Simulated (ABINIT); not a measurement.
# TaSe2 in ABINIT: convergence with pawecutdg

The system is TaSe2.

```
Ta Se
1.0
     1.73590    1.00222    6.73927
    -1.73590    1.00222    6.73927
     0.00000   -2.00445    6.73927
Ta Se
1 2
Direct
  0.99994 0.99994 0.99994
  0.58417 0.58417 0.58417
  0.74889 0.74889 0.74889
```

Measurements of this composition are mostly on another form, of space group No. 194.

```yaml
Program: ABINIT 10.8.3 (patched build)
Task: single point
Functional: PBE
Potentials_or_basis: JTH PAW PBE v2.0
Cutoff: 517 eV
k_mesh: 9 × 9 × 9
Occupations: methfessel-paxton, width 0.05 eV
Spin: no spin polarisation
```

These are the settings of the first run; the series varies pawecutdg, with any setting tied to it.

Hardware: 1 thread of Arm Neoverse V2, on a shared host.

Question: The values tried are 19.6, 22.8, 28.5, 34.2, 41.8, 51.3, 62.7, loosest first. From which on does the energy stay within 1 meV/atom of the tightest run that finished?

Answer: From 41.8 on.

```
pawecutdg  energy less the tightest run (meV/atom)  pressure (GPa)  largest force (eV/Å)  SCF cycles  CPU time (s)  peak memory (GiB)
     19.6                                    -0.73            0.95                 0.122          14           250               0.24
     22.8                                    -2.77            0.58                 0.103          14           250               0.26
     28.5                                    -0.34            0.80                 0.120          14           250               0.27
     34.2                                    -1.59            0.75                 0.121          15           260               0.31
     41.8                                    -0.14            0.70                 0.122          15           260               0.36
     51.3                                     0.01            0.73                 0.121          15           270               0.43
     62.7                                     0.00            0.74                 0.121          15           270               0.48
```

Against the tightest run, the pressure stays within 0.1 GPa from 28.5 on; the largest force stays within 0.005 eV/Å from 28.5 on. The tightest run that finished is the yardstick and may itself not be fully converged.

The run has no spin-orbit coupling, so splittings on Ta are missing.
